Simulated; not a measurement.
Working through a breakdown of dispersion, smearing and cutoff terms of SrP2Rh2, space group I4/mmm

Program: the program's Python interface.

The cells in order, each with its output:

**Cell 1**
```python
import dft as az
from pymatgen.core import Lattice, Structure
from pymatgen.io.ase import AseAtomsAdaptor
```

**Cell 2**
```python
pmg_structure = Structure(
    Lattice([[-1.96146, 1.96146, 5.99762], [1.96146, -1.96146, 5.99762], [1.96146, 1.96146, -5.99762]]),
    ['Sr', 'P', 'P', 'Rh', 'Rh'],
    [
        [0.0, 0.0, 0.0],
        [0.64243, 0.64243, 0.0],
        [0.35757, 0.35757, 0.0],
        [0.25, 0.75, 0.5],
        [0.75, 0.25, 0.5],
    ],
)
system = az.Crystal.from_ase(AseAtomsAdaptor.get_atoms(pmg_structure))
```

**Cell 3**
```python
system.resolved().tree()['lattice']
```
Output:
```text
((-1.96146, 1.96146, 5.99762), (1.96146, -1.96146, 5.99762), (1.96146, 1.96146, -5.99762))
```

**Cell 4**
```python
setup = (
    system.calculation()
    .kpoints(9, 9, 9)
    .occupations('fermi_dirac')
)
with_term = setup.functional('pbesol', dispersion='d3bjatm').basis(420).cutoff_correction(670).run(threads=1).report
without = setup.functional('pbesol').basis(420).run(threads=1).report
finer = setup.functional('pbesol').basis(670).run(threads=1).report
removed = az.free_energy_without(with_term, az.EnergyTerm.DISPERSION)
print(f'dispersion term            {with_term["components"]["e_disp"]:.5f} eV')
print(f'F less dispersion          {removed:.5f} eV, run without it {without["free_energy_ev"]:.5f} eV')
print(f'F less smearing term       {az.free_energy_without(without, az.EnergyTerm.SMEARING):.5f} eV')
print(f'estimated gain to 670 eV   {with_term["cutoff_correction"]["energy_ev"]:.5f} eV, found {finer["free_energy_ev"] - without["free_energy_ev"]:.5f} eV')
```
Output:
```text
dispersion term            -1.96992 eV
F less dispersion          -17654.78851 eV, run without it -17654.78851 eV
F less smearing term       -17654.68729 eV
estimated gain to 670 eV   -0.00626 eV, found -0.00631 eV
```

Absolute energies stand on the zero of these potentials, so only differences at equal settings mean something. A total without «per atom» is that of the whole cell that was run. Dispersion corrections can be off by several per cent in the lattices of metals, and by several GPa in the pressure at a fixed cell. This cell is a computed structure, which may not be the phase found in nature. Finished in 34 s on 1 thread of Arm Neoverse V2, with other jobs on the host, peak memory 0.72 GiB.
